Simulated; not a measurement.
## LaGa$_{2}$: strain and displacement

```xyz
3
Lattice="4.3092 0.0000 0.0000 -2.1546 3.7319 0.0000 0.0000 0.0000 4.4251" Properties=species:S:1:pos:R:3 pbc="T T T"
La    0.0000    0.0000    0.0000
Ga    2.1546    1.2440    2.2125
Ga    0.0000    2.4879    2.2125
```

Atom numbers follow the list: La1, Ga2, Ga3.

Structure: COD 8101139, as refined from experiment and not relaxed.

Spin–orbit coupling is left out, though it moves levels of the heavy atoms by tenths of an eV or more.

Level of theory: DFT, PBEsol, all-electron PAW with datasets made for the crystal, scalar-relativistic.

Settings: a Γ-centred 11×11×9 k mesh, Fermi–Dirac smearing of 0.05 eV, cutoff 280 eV (chosen by the program for this cell), no spin polarisation.

The unchanged cell is at -1.87 GPa.

In a metal, stresses and small energies carry noise from the k mesh.

x, y and z are the Cartesian axes of the cell as listed; fractional coordinates follow a strain, and an engineering shear is twice the off-diagonal strain component.

Question: One change gave: energy change +1 meV/atom; stress change (xx, yy, zz, yz, xz, xy) 0.02, 0.02, 0.02, 0.55, 0.55, 0.64 GPa, compression positive; change of the force on Ga2 (-0.038, -0.001, 0.002) eV/Å. Which change was it?
A. equal xy, yz and zx engineering shear strains of -2 %
B. equal xy, yz and zx engineering shear strains of -1 %
C. equal xy, yz and zx engineering shear strains of +2 %
D. equal xy, yz and zx engineering shear strains of +1 %

Answer: B. For equal xy, yz and zx engineering shear strains of -2 %: energy change +5 meV/atom; stress change (xx, yy, zz, yz, xz, xy) 0.10, 0.09, 0.09, 1.11, 1.11, 1.30 GPa, compression positive; change of the force on Ga2 (-0.072, -0.004, 0.006) eV/Å. For equal xy, yz and zx engineering shear strains of +1 %: energy change +1 meV/atom; stress change (xx, yy, zz, yz, xz, xy) 0.02, 0.02, 0.02, -0.54, -0.54, -0.64 GPa, compression positive; change of the force on Ga3 (-0.041, 0.001, -0.001) eV/Å. For equal xy, yz and zx engineering shear strains of +2 %: energy change +5 meV/atom; stress change (xx, yy, zz, yz, xz, xy) 0.10, 0.09, 0.09, -1.08, -1.08, -1.26 GPa, compression positive; change of the force on Ga3 (-0.084, 0.004, -0.006) eV/Å.

Time and hardware: 5 timed runs behind this (inputs of 3 atoms) took 34 s to 3.5 min of wall time each (median 3.3 min), on one thread of Arm Neoverse V1. Launch command: `dft run input.yaml --threads 1 --pin off --max-ram 4096MiB --backend cpu --events-out ev --progress --plain --runs-dir out`. The hosts were shared with other jobs. The program was a development build.
